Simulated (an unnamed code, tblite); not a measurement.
# Sr₂HfO₄ with GFN2-xTB from a Python script

These are simulated results from tblite 0.8.0, not measurements. The cell began as a database structure and was relaxed with r2SCAN in plane waves (unnamed code). It may be hypothetical. All runs are without spin polarisation.

Space group I4/mmm (No. 139), tetragonal; a = 4.090 Å, c = 12.745 Å in the conventional setting, 15.23 Å³ an atom. Sr has 9 O at 2.40–2.90 Å; Hf has 6 O at 2.05–2.09 Å; O has 2 Hf at 2.05 Å and 4 Sr at 2.78 Å; O has 1 Hf at 2.09 Å and 5 Sr at 2.40–2.90 Å.

tblite solves periodic systems at the zone centre alone, so the script builds a cluster of 2×2×1 conventional cells (56 atoms), which folds in a coarse mesh of k points.

The script, run.py:

```python
import json
from ase import Atoms
from ase.build import make_supercell
from ase.units import Bohr, GPa, Hartree
from tblite.interface import Calculator

atoms = Atoms(['Sr', 'Sr', 'Hf', 'O', 'O', 'O', 'O'],
              cell=[[-2.04511391, 2.04511391, 6.37228991], [2.04511391, -2.04511391, 6.37228991], [2.04511391, 2.04511391, -6.37228991]],
              scaled_positions=[[0.647411871, 0.647411871, 0.0], [0.352588129, 0.352588129, 0.0], [0.0, 0.0, 0.0], [0.5, 0.0, 0.5], [0.0, 0.5, 0.5], [0.83565967, 0.83565967, 0.0], [0.16434033, 0.16434033, 0.0]],
              pbc=True)
cluster = make_supercell(atoms, [[0, 2, 2], [2, 0, 2], [1, 1, 0]])
calc = Calculator('GFN2-xTB', cluster.numbers, cluster.positions / Bohr, lattice=cluster.cell[:] / Bohr, periodic=cluster.pbc)
calc.set('temperature', 0.02 / Hartree)
calc.set('max-iter', 150)
res = calc.singlepoint()
levels = res.get('orbital-energies') * Hartree
nv = round(res.get('orbital-occupations').sum() / 2)
cells = len(cluster) // len(atoms)
out = {'energy_per_cell': res.get('energy') * Hartree / cells, 'homo': levels[nv - 1], 'lumo': levels[nv],
       'stress': (-res.get('virial') * Hartree / cluster.get_volume() / GPa).tolist(), 'charges': res.get('charges')[:len(atoms)].tolist(), 'electrons': 2 * nv / cells}
json.dump(out, open('results.json', 'w'))
for key, value in out.items():
    print(key, value)
```

Command: `python run.py`.

The log:

```
------------------------------------------------------------
  cycle        total energy    energy error   density error
------------------------------------------------------------
      1     -137.8683249911  -1.3804803E+02   5.9453413E-01
      2     -151.6862227569  -1.3817898E+01   4.0897503E-01
      3     -152.0115897251  -3.2536697E-01   4.9857954E-01
      4     -152.6785998239  -6.6701010E-01   3.6777052E-01
      5     -148.4338568984   4.2447429E+00   6.6812975E-01
      6     -150.1616744477  -1.7278175E+00   4.3135345E-01
      7     -151.1248487626  -9.6317431E-01   2.9799231E-01
      8     -152.3718878970  -1.2470391E+00   8.7628819E-02
      9     -151.9463235315   4.2556437E-01   7.6415545E-02
     10     -152.4499299453  -5.0360641E-01   6.3562634E-02
     11     -152.5819882850  -1.3205834E-01   3.2698977E-02
     12     -152.5956419178  -1.3653633E-02   3.5701828E-02
     13     -152.6053856386  -9.7437208E-03   3.0386872E-02
     14     -152.6892472014  -8.3861563E-02   2.1915937E-02
     15     -152.6444573308   4.4789871E-02   1.7446526E-02
     16     -152.6840474774  -3.9590147E-02   1.4186200E-02
     17     -152.7048367987  -2.0789321E-02   1.1011825E-02
     18     -152.6993965541   5.4402447E-03   1.1698174E-02
     19     -152.7028779626  -3.4814086E-03   1.1261644E-02
     20     -152.6553975922   4.7480370E-02   1.6379844E-02
     21     -152.6225011566   3.2896436E-02   1.9433731E-02
     22     -152.6235787905  -1.0776338E-03   1.9285814E-02
     23     -152.6373976713  -1.3818881E-02   1.8023023E-02
     24     -152.6387817229  -1.3840516E-03   1.7885669E-02
     25     -152.6384919106   2.8981226E-04   1.7933102E-02
     26     -152.6496768618  -1.1184951E-02   1.6842846E-02
     27     -152.6660255985  -1.6348737E-02   1.5130583E-02
     28     -152.6622861462   3.7394523E-03   1.5560631E-02
     29     -152.6680261440  -5.7399978E-03   1.4926788E-02
     30     -152.6921422467  -2.4116103E-02   1.1958716E-02
     31     -152.6976308252  -5.4885785E-03   1.1152757E-02
     32     -152.6980793467  -4.4852156E-04   1.1081046E-02
     33     -152.7120671505  -1.3987804E-02   8.6498220E-03
     34     -152.7253985271  -1.3331377E-02   5.5388320E-03
     35     -152.7326692754  -7.2707483E-03   2.5749540E-03
     36     -152.7310688446   1.6004308E-03   3.3177395E-03
     37     -152.7317254646  -6.5662000E-04   2.9735335E-03
     38     -152.7322260596  -5.0059501E-04   2.6429049E-03
     39     -152.7335187398  -1.2926803E-03   1.5829691E-03
     40     -152.7337262252  -2.0748541E-04   1.2123311E-03
     41     -152.7338891066  -1.6288132E-04   8.9747520E-04
     42     -152.7338653824   2.3724156E-05   9.4024703E-04
     43     -152.7339196404  -5.4257993E-05   8.2298779E-04
     44     -152.7340330684  -1.1342799E-04   5.4339317E-04
     45     -152.7340657586  -3.2690174E-05   4.3301298E-04
     46     -152.7340889850  -2.3226384E-05   3.4443123E-04
     47     -152.7341046889  -1.5703976E-05   2.9509132E-04
     48     -152.7341038814   8.0754381E-07   2.6019412E-04
     49     -152.7340896433   1.4238039E-05   3.4249578E-04
     50     -152.7340290328   6.0610497E-05   5.4841542E-04
     51     -152.7340371735  -8.1406320E-06   5.1771135E-04
     52     -152.7339878727   4.9300780E-05   6.5855717E-04
     53     -152.7339673289   2.0543763E-05   7.0459719E-04
     54     -152.7340835025  -1.1617358E-04   3.2387136E-04
     55     -152.7341039104  -2.0407920E-05   1.7580412E-04
     56     -152.7341065527  -2.6422681E-06   1.4696054E-04
     57     -152.7341103343  -3.7815470E-06   8.8836862E-05
     58     -152.7341101896   1.4466843E-07   8.7288022E-05
     59     -152.7341060007   4.1888500E-06   1.4833789E-04
     60     -152.7340999662   6.0345416E-06   2.0253207E-04
     61     -152.7341049320  -4.9658481E-06   1.5227490E-04
     62     -152.7341050928  -1.6071948E-07   1.5043400E-04
     63     -152.7341098295  -4.7367174E-06   7.6034885E-05
     64     -152.7341104207  -5.9126032E-07   5.5376385E-05
     65     -152.7341104194   1.3434942E-09   5.3646894E-05
     66     -152.7341104284  -9.0444701E-09   5.4157990E-05
     67     -152.7341104357  -7.2926127E-09   5.1823129E-05
     68     -152.7341104290   6.7319945E-09   5.1076341E-05
     69     -152.7341103772   5.1846797E-08   5.4136919E-05
     70     -152.7341103225   5.4643664E-08   5.3681838E-05
     71     -152.7341102873   3.5222854E-08   5.5471228E-05
     72     -152.7341090673   1.2199706E-06   8.7071480E-05
     73     -152.7341090912  -2.3889442E-08   8.6508558E-05
     74     -152.7341091676  -7.6412988E-08   8.4455089E-05
     75     -152.7341091727  -5.1014695E-09   8.4803325E-05
     76     -152.7341084602   7.1248209E-07   9.4925413E-05
     77     -152.7341081183   3.4196910E-07   9.9335382E-05
     78     -152.7341071972   9.2106797E-07   1.1328603E-04
     79     -152.7341056618   1.5353924E-06   1.3141640E-04
     80     -152.7341067300  -1.0681866E-06   1.1567038E-04
     81     -152.7341068828  -1.5281924E-07   1.1333812E-04
     82     -152.7341077390  -8.5621122E-07   9.8133822E-05
     83     -152.7341074227   3.1635426E-07   1.0346626E-04
     84     -152.7341080173  -5.9460976E-07   9.2219018E-05
     85     -152.7341103223  -2.3050004E-06   2.3471915E-05
     86     -152.7341103052   1.7109699E-08   2.4386619E-05
     87     -152.7341102972   8.0092661E-09   2.4909977E-05
     88     -152.7341096879   6.0925058E-07   5.1477234E-05
     89     -152.7341095267   1.6122485E-07   5.6398056E-05
     90     -152.7341095795  -5.2856592E-08   5.4806402E-05
     91     -152.7341088807   6.9882282E-07   7.3106238E-05
     92     -152.7341104412  -1.5605162E-06   1.1078278E-05
     93     -152.7341104368   4.4544493E-09   1.1450262E-05
------------------------------------------------------------

energy_per_cell -519.5133547729434
homo -12.7838085660072
lumo -12.783808556617968
stress [[-7.491048021400711, 2.179099247346922e-06, 3.931908632803314e-06], [2.1790992472249753e-06, -7.491047893523247, 3.944762134213686e-06], [3.931908632636438e-06, 3.944762134164682e-06, -23.131831517202528]]
charges [0.5081030813636735, 0.5080768663226541, 1.1902686158656908, -0.5975907778988452, -0.5975908470939881, -0.5056725836222187, -0.5056529185206065]
electrons 32.0
```

The cycle table is in hartree for the whole cluster, and the lines after it are in eV (the energy for one cell). The printed stress is in GPa and positive in compression, and the pressure is its mean diagonal.

GFN2-xTB gives no gap at the points read. On the same cell, plane-wave PBE (unnamed code, 8×8×8 k points and the special points) gives a gap of 3.74 eV and r2SCAN a gap of 4.28 eV; on shared hosts these took about 21 and 41 core-seconds on the 7-atom cell. Spin-orbit coupling, left out in all these runs, can cut or reorder the gap by tenths of an eV, up to about 1 eV with Pb or Bi. This method closes a gap that PBE finds, a failure in kind.

The same script was run on cells scaled at fixed shape and fractional coordinates:

```
volume (Å³/atom)  energy (meV/atom)  pressure (GPa, positive in compression)  gap (eV)
           13.40             -128.6                                    -9.27      0.00
           14.32              -69.2                                   -11.48      0.00
           15.23                0.0                                   -12.70      0.00
           16.14               74.6                                   -13.41      0.00
           17.06              152.4                                   -13.78      0.00
```

The minimum lies beyond the smallest of these volumes.

xTB was fitted mostly to molecules, and a small cluster samples few k points, so gaps, pressures and kinks along a curve can be far from a solid's.

Spin-orbit coupling is left out.
